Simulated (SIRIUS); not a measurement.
# Ga2AsP (R3m) in SIRIUS: a series of runs, part 3 of 3

SIRIUS 7.12.0. Earlier steps stand in the parts before.

## 6. Equation of state, LDA, 21.89 Å³/atom (volume scaled by 1.02)

sirius.json reads:

```json
{
  "control": {
    "processing_unit": "cpu",
    "std_evp_solver_name": "lapack",
    "gen_evp_solver_name": "lapack",
    "verbosity": 2,
    "print_forces": false,
    "ortho_rf": true,
    "use_second_variation": true,
    "rmt_max": 3.0,
    "num_bands_to_print": 24,
    "save_wf": true
  },
  "parameters": {
    "electronic_structure_method": "full_potential_lapwlo",
    "xc_functionals": ["XC_LDA_X", "XC_LDA_C_PW"],
    "core_relativity": "dirac",
    "valence_relativity": "iora",
    "num_fv_states": 48,
    "smearing": "fermi_dirac",
    "smearing_width": 0.0018374661,
    "pw_cutoff": 20,
    "gk_cutoff": 3.84,
    "lmax_apw": 10,
    "lmax_rho": 8,
    "lmax_pot": 8,
    "num_mag_dims": 0,
    "auto_rmt": 0,
    "ngridk": [8, 8, 8],
    "shiftk": [0, 0, 0],
    "num_dft_iter": 80,
    "energy_tol": 1e-07,
    "density_tol": 1e-05,
    "use_symmetry": true
  },
  "settings": {"tol_ne": 1e-10},
  "iterative_solver": {"type": "exact"},
  "mixer": {"type": "anderson", "beta": 0.5, "max_history": 8},
  "unit_cell": {
    "lattice_vectors": [
      [3.7381121982, 2.1582000838, 12.2071858364],
      [-3.7381121982, 2.1582000838, 12.2071858364],
      [0.0, -4.3164001677, 12.2071858364]
    ],
    "atom_types": ["As", "Ga", "P"],
    "atom_files": {"As": "As.json", "Ga": "Ga.json", "P": "P.json"},
    "atoms": {
      "As": [[0.87506653, 0.87506653, 0.87506653]],
      "Ga": [[0.49750896, 0.49750896, 0.49750896], [0.0024443, 0.0024443, 0.0024443]],
      "P": [[0.37498022, 0.37498022, 0.37498022]]
    }
  }
}
```

As.json reads:

```json
{
  "name": "arsenic",
  "symbol": "As",
  "number": 33,
  "mass": 74.9216,
  "rmin": 1e-06,
  "rmt": 2.19,
  "nrmt": 800,
  "rinf": 15.07,
  "core": "1s2s2p",
[... 15 lines left out ...]
    },
    {
      "l": 0,
      "basis": [{"enu": -6.6708, "dme": 0, "n": 3, "auto": 1}, {"enu": -6.6708, "dme": 1, "n": 3, "auto": 1}]
    },
    {
      "l": 0,
      "basis": [{"enu": -0.0414, "dme": 0, "n": 0, "auto": 0}, {"enu": 2.4606, "dme": 0, "n": 0, "auto": 0}]
    },
    {"l": 1, "basis": [{"enu": 0.08, "dme": 0, "n": 0, "auto": 0}, {"enu": 0.08, "dme": 1, "n": 0, "auto": 0}]},
[... 5 lines left out ...]
      "l": 1,
      "basis": [{"enu": -4.6209, "dme": 1, "n": 3, "auto": 1}, {"enu": 0.08, "dme": 0, "n": 0, "auto": 0}]
    },
    {"l": 1, "basis": [{"enu": 0.08, "dme": 0, "n": 0, "auto": 0}, {"enu": 3.9165, "dme": 0, "n": 0, "auto": 0}]},
    {"l": 2, "basis": [{"enu": 0.08, "dme": 0, "n": 0, "auto": 0}, {"enu": 0.08, "dme": 1, "n": 0, "auto": 0}]},
    {
      "l": 2,
      "basis": [{"enu": -1.2285, "dme": 0, "n": 3, "auto": 1}, {"enu": -1.2285, "dme": 1, "n": 3, "auto": 1}]
    },
    {
      "l": 2,
      "basis": [{"enu": -1.2285, "dme": 1, "n": 3, "auto": 1}, {"enu": 0.08, "dme": 0, "n": 0, "auto": 0}]
    },
    {"l": 2, "basis": [{"enu": 0.08, "dme": 0, "n": 0, "auto": 0}, {"enu": 4.4169, "dme": 0, "n": 0, "auto": 0}]},
    {"l": 3, "basis": [{"enu": 0.08, "dme": 0, "n": 0, "auto": 0}, {"enu": 0.08, "dme": 1, "n": 0, "auto": 0}]},
    {"l": 3, "basis": [{"enu": 0.08, "dme": 0, "n": 0, "auto": 0}, {"enu": 3.7079, "dme": 0, "n": 0, "auto": 0}]}
  ],
  "free_atom": [... radial grid and density of the free atom, the start of the SCF ...]
}
```

Ga.json reads:

```json
{
  "name": "gallium",
  "symbol": "Ga",
  "number": 31,
  "mass": 69.723,
  "rmin": 1e-06,
  "rmt": 2.19,
[... 18 lines left out ...]
    },
    {
      "l": 0,
      "basis": [{"enu": -5.2243, "dme": 1, "n": 3, "auto": 1}, {"enu": 0.0121, "dme": 0, "n": 0, "auto": 0}]
    },
    {
      "l": 0,
      "basis": [{"enu": 0.0121, "dme": 0, "n": 0, "auto": 0}, {"enu": 3.3481, "dme": 0, "n": 0, "auto": 0}]
    },
    {"l": 1, "basis": [{"enu": 0.08, "dme": 0, "n": 0, "auto": 0}, {"enu": 0.08, "dme": 1, "n": 0, "auto": 0}]},
[... 5 lines left out ...]
      "l": 1,
      "basis": [{"enu": -3.4408, "dme": 1, "n": 3, "auto": 1}, {"enu": 0.08, "dme": 0, "n": 0, "auto": 0}]
    },
    {"l": 1, "basis": [{"enu": 0.08, "dme": 0, "n": 0, "auto": 0}, {"enu": 3.9165, "dme": 0, "n": 0, "auto": 0}]},
    {"l": 2, "basis": [{"enu": 0.08, "dme": 0, "n": 0, "auto": 0}, {"enu": 0.08, "dme": 1, "n": 0, "auto": 0}]},
    {
      "l": 2,
      "basis": [{"enu": -0.5341, "dme": 0, "n": 3, "auto": 1}, {"enu": -0.5341, "dme": 1, "n": 3, "auto": 1}]
    },
    {
      "l": 2,
      "basis": [{"enu": -0.5341, "dme": 1, "n": 3, "auto": 1}, {"enu": 0.08, "dme": 0, "n": 0, "auto": 0}]
    },
    {"l": 2, "basis": [{"enu": 0.08, "dme": 0, "n": 0, "auto": 0}, {"enu": 4.4169, "dme": 0, "n": 0, "auto": 0}]},
    {"l": 3, "basis": [{"enu": 0.08, "dme": 0, "n": 0, "auto": 0}, {"enu": 0.08, "dme": 1, "n": 0, "auto": 0}]},
    {"l": 3, "basis": [{"enu": 0.08, "dme": 0, "n": 0, "auto": 0}, {"enu": 3.7079, "dme": 0, "n": 0, "auto": 0}]}
  ],
  "free_atom": [... radial grid and density of the free atom, the start of the SCF ...]
}
```

P.json reads:

```json
{
  "name": "phosphorus",
  "symbol": "P",
  "number": 15,
  "mass": 30.973762,
  "rmin": 1e-06,
  "rmt": 2.1,
  "nrmt": 800,
  "rinf": 15.16,
  "core": "1s",
  "valence": [
    {"basis": [{"enu": -0.02, "dme": 0, "n": 0, "auto": 0}, {"enu": -0.02, "dme": 1, "n": 0, "auto": 0}]},
    {"l": 0, "n": 1, "basis": [{"enu": -0.0245, "dme": 0, "n": 0, "auto": 0}]},
    {"l": 1, "n": 2, "basis": [{"enu": 0.08, "dme": 0, "n": 0, "auto": 0}]},
    {"l": 2, "n": 3, "basis": [{"enu": 0.08, "dme": 0, "n": 0, "auto": 0}]},
    {"l": 3, "n": 4, "basis": [{"enu": 0.08, "dme": 0, "n": 0, "auto": 0}]}
  ],
  "lo": [
    {
      "l": 0,
      "basis": [{"enu": -0.0245, "dme": 0, "n": 0, "auto": 0}, {"enu": -0.0245, "dme": 1, "n": 0, "auto": 0}]
    },
    {
      "l": 0,
      "basis": [{"enu": -0.0245, "dme": 1, "n": 0, "auto": 0}, {"enu": -0.0245, "dme": 2, "n": 0, "auto": 0}]
    },
    {
      "l": 0,
      "basis": [{"enu": -6.0706, "dme": 0, "n": 2, "auto": 1}, {"enu": -6.0706, "dme": 1, "n": 2, "auto": 1}]
    },
    {
      "l": 0,
      "basis": [{"enu": -0.0245, "dme": 0, "n": 0, "auto": 0}, {"enu": 2.6966, "dme": 0, "n": 0, "auto": 0}]
    },
    {"l": 1, "basis": [{"enu": 0.08, "dme": 0, "n": 0, "auto": 0}, {"enu": 0.08, "dme": 1, "n": 0, "auto": 0}]},
    {
      "l": 1,
      "basis": [{"enu": -4.2888, "dme": 0, "n": 2, "auto": 1}, {"enu": -4.2888, "dme": 1, "n": 2, "auto": 1}]
    },
    {
      "l": 1,
      "basis": [{"enu": -4.2888, "dme": 1, "n": 2, "auto": 1}, {"enu": 0.08, "dme": 0, "n": 0, "auto": 0}]
    },
    {"l": 1, "basis": [{"enu": 0.08, "dme": 0, "n": 0, "auto": 0}, {"enu": 4.2523, "dme": 0, "n": 0, "auto": 0}]},
    {"l": 2, "basis": [{"enu": 0.08, "dme": 0, "n": 0, "auto": 0}, {"enu": 0.08, "dme": 1, "n": 0, "auto": 0}]},
    {"l": 2, "basis": [{"enu": 0.08, "dme": 1, "n": 0, "auto": 0}, {"enu": 0.08, "dme": 2, "n": 0, "auto": 0}]},
    {"l": 2, "basis": [{"enu": 0.08, "dme": 0, "n": 0, "auto": 0}, {"enu": 3.6174, "dme": 0, "n": 0, "auto": 0}]},
    {"l": 3, "basis": [{"enu": 0.08, "dme": 0, "n": 0, "auto": 0}, {"enu": 0.08, "dme": 1, "n": 0, "auto": 0}]}
  ],
  "free_atom": [... radial grid and density of the free atom, the start of the SCF ...]
}
```

sirius_start.json reads:

```json
{
  "control": {
    "processing_unit": "cpu",
    "std_evp_solver_name": "lapack",
    "gen_evp_solver_name": "lapack",
    "verbosity": 1,
    "print_forces": false,
    "ortho_rf": true,
    "use_second_variation": true,
    "rmt_max": 3.0,
    "num_bands_to_print": 24,
    "save_wf": false
  },
  "parameters": {
    "electronic_structure_method": "full_potential_lapwlo",
    "xc_functionals": ["XC_LDA_X", "XC_LDA_C_PW"],
    "core_relativity": "dirac",
    "valence_relativity": "iora",
    "num_fv_states": 48,
    "smearing": "fermi_dirac",
    "smearing_width": 0.0055123983,
    "pw_cutoff": 20,
    "gk_cutoff": 3.07,
    "lmax_apw": 10,
    "lmax_rho": 8,
    "lmax_pot": 8,
    "num_mag_dims": 0,
    "auto_rmt": 0,
    "ngridk": [3, 3, 3],
    "shiftk": [0, 0, 0],
    "num_dft_iter": 30,
    "energy_tol": 0.01,
    "density_tol": 0.05,
    "use_symmetry": true
  },
  "settings": {"tol_ne": 1e-10},
  "iterative_solver": {"type": "exact"},
  "mixer": {"type": "anderson", "beta": 0.5, "max_history": 8},
  "unit_cell": {
    "lattice_vectors": [
      [3.7381121982, 2.1582000838, 12.2071858364],
      [-3.7381121982, 2.1582000838, 12.2071858364],
      [0.0, -4.3164001677, 12.2071858364]
    ],
    "atom_types": ["As", "Ga", "P"],
    "atom_files": {"As": "As.json", "Ga": "Ga.json", "P": "P.json"},
    "atoms": {
      "As": [[0.87506653, 0.87506653, 0.87506653]],
      "Ga": [[0.49750896, 0.49750896, 0.49750896], [0.0024443, 0.0024443, 0.0024443]],
      "P": [[0.37498022, 0.37498022, 0.37498022]]
    }
  }
}
```

Potentials or basis: all-electron FP-LAPW, apw+lo standard.

On the command line:

```bash
> OMP_NUM_THREADS=2 sirius.scf --input=sirius_start.json --output=start.json
> OMP_NUM_THREADS=2 sirius.scf --input=sirius.json --output=output.json --task=1
```

Wall time 6.1 min (2 threads of Arm Neoverse V1, shared host); peak memory 1.3 GiB.

Results (log left out):

| Item | Value |
| --- | --- |
| Free energy | -176377.6927 eV |
| Band gap on the k mesh | 0.65 eV, direct |
| All electrons inside the program's atomic spheres | As 30.99; Ga 29.29, 29.26; P 13.05 (radii As 2.19, Ga 2.19, P 2.1 bohr) |

## 7. Equation of state, LDA, 22.32 Å³/atom (volume scaled by 1.04)

Edit sirius.json of step 6 so:

```diff
@@ -40,5 +40,5 @@
     "lattice_vectors": [
-      [3.7381121982, 2.1582000838, 12.2071858364],
-      [-3.7381121982, 2.1582000838, 12.2071858364],
-      [0.0, -4.3164001677, 12.2071858364]
+      [3.7623863341, 2.1722147629, 12.2864554982],
+      [-3.7623863341, 2.1722147629, 12.2864554982],
+      [0.0, -4.3444295256, 12.2864554982]
     ],
```

As.json reads:

```json
{
  "name": "arsenic",
  "symbol": "As",
  "number": 33,
  "mass": 74.9216,
  "rmin": 1e-06,
  "rmt": 2.19,
  "nrmt": 800,
  "rinf": 15.07,
  "core": "1s2s2p",
[... 15 lines left out ...]
    },
    {
      "l": 0,
      "basis": [{"enu": -6.6808, "dme": 0, "n": 3, "auto": 1}, {"enu": -6.6808, "dme": 1, "n": 3, "auto": 1}]
    },
    {
      "l": 0,
      "basis": [{"enu": -0.0514, "dme": 0, "n": 0, "auto": 0}, {"enu": 2.4506, "dme": 0, "n": 0, "auto": 0}]
    },
    {"l": 1, "basis": [{"enu": 0.07, "dme": 0, "n": 0, "auto": 0}, {"enu": 0.07, "dme": 1, "n": 0, "auto": 0}]},
[... 5 lines left out ...]
      "l": 1,
      "basis": [{"enu": -4.6309, "dme": 1, "n": 3, "auto": 1}, {"enu": 0.07, "dme": 0, "n": 0, "auto": 0}]
    },
    {"l": 1, "basis": [{"enu": 0.07, "dme": 0, "n": 0, "auto": 0}, {"enu": 3.9065, "dme": 0, "n": 0, "auto": 0}]},
    {"l": 2, "basis": [{"enu": 0.07, "dme": 0, "n": 0, "auto": 0}, {"enu": 0.07, "dme": 1, "n": 0, "auto": 0}]},
    {
      "l": 2,
      "basis": [{"enu": -1.2385, "dme": 0, "n": 3, "auto": 1}, {"enu": -1.2385, "dme": 1, "n": 3, "auto": 1}]
    },
    {
      "l": 2,
      "basis": [{"enu": -1.2385, "dme": 1, "n": 3, "auto": 1}, {"enu": 0.07, "dme": 0, "n": 0, "auto": 0}]
    },
    {"l": 2, "basis": [{"enu": 0.07, "dme": 0, "n": 0, "auto": 0}, {"enu": 4.4069, "dme": 0, "n": 0, "auto": 0}]},
    {"l": 3, "basis": [{"enu": 0.07, "dme": 0, "n": 0, "auto": 0}, {"enu": 0.07, "dme": 1, "n": 0, "auto": 0}]},
    {"l": 3, "basis": [{"enu": 0.07, "dme": 0, "n": 0, "auto": 0}, {"enu": 3.6979, "dme": 0, "n": 0, "auto": 0}]}
  ],
  "free_atom": [... radial grid and density of the free atom, the start of the SCF ...]
}
```

Ga.json reads:

```json
{
  "name": "gallium",
  "symbol": "Ga",
  "number": 31,
  "mass": 69.723,
  "rmin": 1e-06,
  "rmt": 2.19,
[... 18 lines left out ...]
    },
    {
      "l": 0,
      "basis": [{"enu": -5.2343, "dme": 1, "n": 3, "auto": 1}, {"enu": 0.0021, "dme": 0, "n": 0, "auto": 0}]
    },
    {
      "l": 0,
      "basis": [{"enu": 0.0021, "dme": 0, "n": 0, "auto": 0}, {"enu": 3.3381, "dme": 0, "n": 0, "auto": 0}]
    },
    {"l": 1, "basis": [{"enu": 0.07, "dme": 0, "n": 0, "auto": 0}, {"enu": 0.07, "dme": 1, "n": 0, "auto": 0}]},
[... 5 lines left out ...]
      "l": 1,
      "basis": [{"enu": -3.4508, "dme": 1, "n": 3, "auto": 1}, {"enu": 0.07, "dme": 0, "n": 0, "auto": 0}]
    },
    {"l": 1, "basis": [{"enu": 0.07, "dme": 0, "n": 0, "auto": 0}, {"enu": 3.9065, "dme": 0, "n": 0, "auto": 0}]},
    {"l": 2, "basis": [{"enu": 0.07, "dme": 0, "n": 0, "auto": 0}, {"enu": 0.07, "dme": 1, "n": 0, "auto": 0}]},
    {
      "l": 2,
      "basis": [{"enu": -0.5441, "dme": 0, "n": 3, "auto": 1}, {"enu": -0.5441, "dme": 1, "n": 3, "auto": 1}]
    },
    {
      "l": 2,
      "basis": [{"enu": -0.5441, "dme": 1, "n": 3, "auto": 1}, {"enu": 0.07, "dme": 0, "n": 0, "auto": 0}]
    },
    {"l": 2, "basis": [{"enu": 0.07, "dme": 0, "n": 0, "auto": 0}, {"enu": 4.4069, "dme": 0, "n": 0, "auto": 0}]},
    {"l": 3, "basis": [{"enu": 0.07, "dme": 0, "n": 0, "auto": 0}, {"enu": 0.07, "dme": 1, "n": 0, "auto": 0}]},
    {"l": 3, "basis": [{"enu": 0.07, "dme": 0, "n": 0, "auto": 0}, {"enu": 3.6979, "dme": 0, "n": 0, "auto": 0}]}
  ],
  "free_atom": [... radial grid and density of the free atom, the start of the SCF ...]
}
```

P.json reads:

```json
{
  "name": "phosphorus",
  "symbol": "P",
  "number": 15,
  "mass": 30.973762,
  "rmin": 1e-06,
  "rmt": 2.1,
  "nrmt": 800,
  "rinf": 15.16,
  "core": "1s",
  "valence": [
    {"basis": [{"enu": -0.03, "dme": 0, "n": 0, "auto": 0}, {"enu": -0.03, "dme": 1, "n": 0, "auto": 0}]},
    {"l": 0, "n": 1, "basis": [{"enu": -0.0345, "dme": 0, "n": 0, "auto": 0}]},
    {"l": 1, "n": 2, "basis": [{"enu": 0.07, "dme": 0, "n": 0, "auto": 0}]},
    {"l": 2, "n": 3, "basis": [{"enu": 0.07, "dme": 0, "n": 0, "auto": 0}]},
    {"l": 3, "n": 4, "basis": [{"enu": 0.07, "dme": 0, "n": 0, "auto": 0}]}
  ],
  "lo": [
    {
      "l": 0,
      "basis": [{"enu": -0.0345, "dme": 0, "n": 0, "auto": 0}, {"enu": -0.0345, "dme": 1, "n": 0, "auto": 0}]
    },
    {
      "l": 0,
      "basis": [{"enu": -0.0345, "dme": 1, "n": 0, "auto": 0}, {"enu": -0.0345, "dme": 2, "n": 0, "auto": 0}]
    },
    {
      "l": 0,
      "basis": [{"enu": -6.0806, "dme": 0, "n": 2, "auto": 1}, {"enu": -6.0806, "dme": 1, "n": 2, "auto": 1}]
    },
    {
      "l": 0,
      "basis": [{"enu": -0.0345, "dme": 0, "n": 0, "auto": 0}, {"enu": 2.6866, "dme": 0, "n": 0, "auto": 0}]
    },
    {"l": 1, "basis": [{"enu": 0.07, "dme": 0, "n": 0, "auto": 0}, {"enu": 0.07, "dme": 1, "n": 0, "auto": 0}]},
    {
      "l": 1,
      "basis": [{"enu": -4.2988, "dme": 0, "n": 2, "auto": 1}, {"enu": -4.2988, "dme": 1, "n": 2, "auto": 1}]
    },
    {
      "l": 1,
      "basis": [{"enu": -4.2988, "dme": 1, "n": 2, "auto": 1}, {"enu": 0.07, "dme": 0, "n": 0, "auto": 0}]
    },
    {"l": 1, "basis": [{"enu": 0.07, "dme": 0, "n": 0, "auto": 0}, {"enu": 4.2423, "dme": 0, "n": 0, "auto": 0}]},
    {"l": 2, "basis": [{"enu": 0.07, "dme": 0, "n": 0, "auto": 0}, {"enu": 0.07, "dme": 1, "n": 0, "auto": 0}]},
    {"l": 2, "basis": [{"enu": 0.07, "dme": 1, "n": 0, "auto": 0}, {"enu": 0.07, "dme": 2, "n": 0, "auto": 0}]},
    {"l": 2, "basis": [{"enu": 0.07, "dme": 0, "n": 0, "auto": 0}, {"enu": 3.6074, "dme": 0, "n": 0, "auto": 0}]},
    {"l": 3, "basis": [{"enu": 0.07, "dme": 0, "n": 0, "auto": 0}, {"enu": 0.07, "dme": 1, "n": 0, "auto": 0}]}
  ],
  "free_atom": [... radial grid and density of the free atom, the start of the SCF ...]
}
```

Edit sirius_start.json of step 6 so:

```diff
@@ -40,5 +40,5 @@
     "lattice_vectors": [
-      [3.7381121982, 2.1582000838, 12.2071858364],
-      [-3.7381121982, 2.1582000838, 12.2071858364],
-      [0.0, -4.3164001677, 12.2071858364]
+      [3.7623863341, 2.1722147629, 12.2864554982],
+      [-3.7623863341, 2.1722147629, 12.2864554982],
+      [0.0, -4.3444295256, 12.2864554982]
     ],
```

On the command line:

```bash
> OMP_NUM_THREADS=2 sirius.scf --input=sirius_start.json --output=start.json
> OMP_NUM_THREADS=2 sirius.scf --input=sirius.json --output=output.json --task=1
```

Run time: 6.3 min. Hardware: 2 threads of Arm Neoverse V1, shared host; peak memory 1.3 GiB.

Results (log left out):

- Free energy: -176377.6447 eV
- Band gap on the k mesh: 0.50 eV, direct
- All electrons inside the program's atomic spheres: As 30.97; Ga 29.28, 29.24; P 13.04 (radii As 2.19, Ga 2.19, P 2.1 bohr)

## 8. Equation of state, LDA, 22.75 Å³/atom (volume scaled by 1.06)

Edit sirius.json of step 7 so:

```diff
@@ -40,5 +40,5 @@
     "lattice_vectors": [
-      [3.7623863341, 2.1722147629, 12.2864554982],
-      [-3.7623863341, 2.1722147629, 12.2864554982],
-      [0.0, -4.3444295256, 12.2864554982]
+      [3.7863512243, 2.1860508986, 12.3647152865],
+      [-3.7863512243, 2.1860508986, 12.3647152865],
+      [0.0, -4.3721017973, 12.3647152865]
     ],
```

As.json is that of step 7.

Ga.json is that of step 7.

P.json is that of step 7.

Edit sirius_start.json of step 7 so:

```diff
@@ -40,5 +40,5 @@
     "lattice_vectors": [
-      [3.7623863341, 2.1722147629, 12.2864554982],
-      [-3.7623863341, 2.1722147629, 12.2864554982],
-      [0.0, -4.3444295256, 12.2864554982]
+      [3.7863512243, 2.1860508986, 12.3647152865],
+      [-3.7863512243, 2.1860508986, 12.3647152865],
+      [0.0, -4.3721017973, 12.3647152865]
     ],
```

On the command line:

```bash
> OMP_NUM_THREADS=2 sirius.scf --input=sirius_start.json --output=start.json
> OMP_NUM_THREADS=2 sirius.scf --input=sirius.json --output=output.json --task=1
```

Run time: 6.4 min. Hardware: 2 threads of Arm Neoverse V1, shared host; peak memory 1.3 GiB.

Results (log left out):

```
Free energy                                       : -176377.5849 eV
Band gap on the k mesh                            : 0.36 eV, direct
All electrons inside the program's atomic spheres : As 30.96; Ga 29.26, 29.22; P 13.02 (radii As 2.19, Ga 2.19, P 2.1 bohr)
```

## 9. Equation of state, LDA

Potentials or basis: all-electron FP-LAPW, apw+lo standard.

This step only gathers the single runs of the series.

Results:

| Property | Result |
| --- | --- |
| Equilibrium volume | 20.75 Å³/atom |
| Bulk modulus at fixed shape and positions | 82 GPa |
| Pressure derivative of the bulk modulus | 4.7 |

Energy against volume, from the lowest point:
| volume (Å³/atom) | energy (meV/atom) |
| --- | --- |
| 20.174 | 4.07 |
| 20.603 | 0.00 |
| 21.032 | 0.71 |
| 21.461 | 5.56 |
| 21.890 | 14.29 |
| 22.320 | 26.30 |
| 22.749 | 41.26 |

Caveat: the cell was scaled at fixed shape and fractional positions, which overstates the stiffness of a crystal with free parameters, most of all of layers and chains.
